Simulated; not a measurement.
**TaAgO3: relaxation**

Input:

```yaml
crystal:
  lattice:
    - [5.480104, 0.0, 0.0]
    - [-2.740052, 4.745914, 0.0]
    - [0.0, -3.16394, 4.532275]
  atoms:
    - { symbol: Ta, position: [0.0, 0.0, 0.0] }
    - { symbol: Ta, position: [0.5, 0.0, 0.5] }
    - { symbol: O, position: [0.8108, 0.5117, 0.753] }
    - { symbol: O, position: [0.2413, 0.0521, 0.753] }
    - { symbol: O, position: [0.7009, 0.9422, 0.753] }
    - { symbol: O, position: [0.7413, 0.9422, 0.253] }
    - { symbol: O, position: [0.2009, 0.5117, 0.253] }
    - { symbol: O, position: [0.3108, 0.0521, 0.253] }
    - { symbol: Ag, position: [0.2492, 0.4984, 0.7476] }
    - { symbol: Ag, position: [0.7492, 0.4984, 0.2476] }
  symmetry: { tolerance: 0.0003 }
kpoints:
  mp_grid: { grid: [5, 5, 5], shift: [0, 0, 0] }
magnetization:
  spin_polarized: false
scf:
  occupations: { method: fermi_dirac }
  lower_state_search: "off"
hamiltonian:
  pseudopotentials: { kind: paw }
  xc: pbe
basis:
  ecutwfc: 420
  fft_grid_basis: typed
relax:
  max_steps: 40
output:
  forces: true
  stress: true
  eigenvalues: true
  bader: true
  populations: true
  elf: true
  write_potential: true
  volumetric_format: npy
  dos:
    e_range: [-12, 8]
    de: 0.05
    projected: { site_lists: { Ag: [Ag], O: [O], Ta: [Ta] } }
  write_density: true
checkpoint:
  read: saved_state
```

Run with:

```bash
dft run input.yaml --threads 2 --pin off --max-ram 3584MiB --backend cpu --events-out ev --progress --plain --runs-dir out
```

Origin of the cell: a database entry, scaled a little.

The smearing width isn't typed, so it takes its default of 0.1 eV.

The saved state is a converged single point of the same cell.

Steps:

```csv
step,ΔF (meV/atom),max force component (eV/Å),SCF iterations,step was
1,0.0,0.884,5,accepted
2,-15.1,0.243,5,accepted
3,-17.7,0.046,5,accepted
4,-18.0,0.002,6,accepted
5,-18.0,0.002,2,accepted
```

Step 1, with forces in eV/Å:

```xyz
10
Lattice="5.480 0.000 0.000 -2.740 4.746 0.000 0.000 -3.164 4.532" Properties=species:S:1:pos:R:3:forces:R:3 pbc="T T T" step=1
Ta    0.000    0.000    0.000    0.000    0.000    0.584
Ta    2.740   -1.582    2.266    0.000    0.000    0.584
O     3.041    0.046    3.413    0.266   -0.868   -0.185
O     1.180   -2.135    3.413    0.619    0.664   -0.185
O     1.259    2.089    3.413   -0.884    0.204   -0.185
O     1.481    3.671    1.147    0.884    0.204   -0.185
O    -0.301    1.628    1.147   -0.266   -0.868   -0.185
O     1.560   -0.553    1.147   -0.619    0.664   -0.185
Ag    0.000    0.000    3.388    0.000    0.000   -0.028
Ag    2.740    1.582    1.122    0.000    0.000   -0.028
```

Step 2, with forces in eV/Å:

```xyz
10
Lattice="5.480 0.000 0.000 -2.740 4.746 0.000 0.000 -3.164 4.532" Properties=species:S:1:pos:R:3:forces:R:3 pbc="T T T" step=2
Ta    0.000    0.000   -0.029    0.000    0.000    0.164
Ta    2.740   -1.582    2.237    0.000    0.000    0.164
O     3.072    0.002    3.419    0.156   -0.191   -0.050
O     1.202   -2.087    3.419    0.087    0.230   -0.050
O     1.206    2.085    3.419   -0.243   -0.040   -0.050
O     1.534    3.667    1.152    0.243   -0.040   -0.050
O    -0.332    1.584    1.152   -0.156   -0.191   -0.050
O     1.538   -0.505    1.152   -0.087    0.230   -0.050
Ag    0.000    0.000    3.400    0.000    0.000   -0.012
Ag    2.740    1.582    1.134    0.000    0.000   -0.012
```

Step 3, with forces in eV/Å:

```xyz
10
Lattice="5.480 0.000 0.000 -2.740 4.746 0.000 0.000 -3.164 4.532" Properties=species:S:1:pos:R:3:forces:R:3 pbc="T T T" step=3
Ta    0.000    0.000   -0.036    0.000    0.000    0.046
Ta    2.740   -1.582    2.230    0.000    0.000    0.046
O     3.107   -0.011    3.421    0.033    0.012   -0.017
O     1.196   -2.050    3.421   -0.027    0.023   -0.017
O     1.177    2.060    3.421   -0.006   -0.035   -0.017
O     1.563    3.642    1.155    0.006   -0.035   -0.017
O    -0.367    1.571    1.155   -0.033    0.012   -0.017
O     1.544   -0.468    1.155    0.027    0.023   -0.017
Ag    0.000    0.000    3.400    0.000    0.000    0.005
Ag    2.740    1.582    1.134    0.000    0.000    0.005
```

Step 5, with forces in eV/Å:

```xyz
10
Lattice="5.480 0.000 0.000 -2.740 4.746 0.000 0.000 -3.164 4.532" Properties=species:S:1:pos:R:3:forces:R:3 pbc="T T T" step=5
Ta    0.000    0.000    0.004    0.000    0.000    0.001
Ta    2.740   -1.582    2.270    0.000    0.000    0.001
O     3.115   -0.001    3.406    0.001    0.001   -0.001
O     1.183   -2.048    3.406   -0.002    0.000   -0.001
O     1.182    2.049    3.406    0.001   -0.002   -0.001
O     1.558    3.630    1.140   -0.001   -0.002   -0.001
O    -0.375    1.581    1.140   -0.001    0.001   -0.001
O     1.557   -0.466    1.140    0.002    0.000   -0.001
Ag    0.000    0.000    3.405    0.000    0.000    0.001
Ag    2.740    1.582    1.139    0.000    0.000    0.001
```

```yaml
Free_energy_lowered_by: 18.0 meV/atom
Final_pressure: 10.65 GPa
Relaxation_steps_listed: 5
Gap_on_the_mesh: 1.93 eV
```

Caveats: no spin-orbit coupling, though heavy elements are present; the SCF threshold is looser than advised for a stress; the relaxation held the start's symmetry, so the end may be a saddle point.

The run took 84 s on 2 threads of Arm Neoverse V1 (shared host), peak memory 0.46 GiB, from a saved density.
